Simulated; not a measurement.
## Zr3Al4C6, one structure, two calculations

Cell: a computed structure from the Materials Project (it need not be an observed phase), atoms as given.

```cif
data_Zr3Al4C6
_symmetry_space_group_name_H-M 'R-3m:H'
_symmetry_Int_Tables_number 166
_cell_length_a 3.3570
_cell_length_b 3.3570
_cell_length_c 49.3052
_cell_angle_alpha 90.000
_cell_angle_beta 90.000
_cell_angle_gamma 120.000
loop_
_atom_site_label
_atom_site_type_symbol
_atom_site_symmetry_multiplicity
_atom_site_Wyckoff_symbol
_atom_site_fract_x
_atom_site_fract_y
_atom_site_fract_z
Zr1 Zr 3 b 0.0000 0.0000 0.5000
Zr2 Zr 6 c 0.0000 0.0000 0.8883
Al4 Al 6 c 0.0000 0.0000 0.3524
Al5 Al 6 c 0.0000 0.0000 0.2685
C8 C 6 c 0.0000 0.0000 0.3081
C9 C 6 c 0.0000 0.0000 0.4163
C11 C 6 c 0.0000 0.0000 0.8055
```

One atom of each set is listed; the run and its k-mesh use a cell of 13 atoms with edges of 16.55, 16.55, 16.55 Å.

First run. Computed with an electronic-structure code: DFT, PBE, plane waves and PAW, scalar-relativistic, 420 eV cutoff, Γ-centred 10×10×10 k-points, Fermi–Dirac smearing 0.02 eV.

| site | V_zz (10²¹ V/m²) | η |
| --- | --- | --- |
| Zr1 | -0.73 | 0.00 |
| Zr2 | 0.43 | 0.00 |
| Al4 | 4.83 | 0.00 |
| Al5 | -3.01 | 0.00 |
| C8 | 1.01 | 0.00 |
| C9 | -0.31 | 0.00 |
| C11 | -0.017 | 0.00 |

Second run. The same atoms and settings, except that the mesh is 11×11×11 and the Fermi–Dirac smearing is 0.05 eV.

Problem. What does the second run give?

Solution. 

```tsv
site	V_zz	η	change of V_zz
Zr1	-0.72	0.00	+0.01
Zr2	0.41	0.00	-0.02
Al4	4.84	0.00	+0.01
Al5	-3.02	0.00	-0.01
C8	1.06	0.00	+0.05
C9	-0.29	0.00	+0.02
C11	-0.052	0.00	-0.03
```

The largest change of V_zz is on C8, from 1.01 to 1.06.

Without spin–orbit coupling (the program notes it for Zr) the gradients can shift by some per cent, and by up to a factor of two, as the program warns.

Timing: of two timed runs behind this (inputs of 13 atoms), the shorter took 39 s of wall time and the longer 48 s, on one thread of Intel Xeon 6975P-C (Granite Rapids). Launch command: `dft run input.yaml --threads 1 --pin off --max-ram 2560MiB --backend cpu --events-out ev --progress --plain --runs-dir out`. The hosts were shared, so the times are rough. The program was a development build.
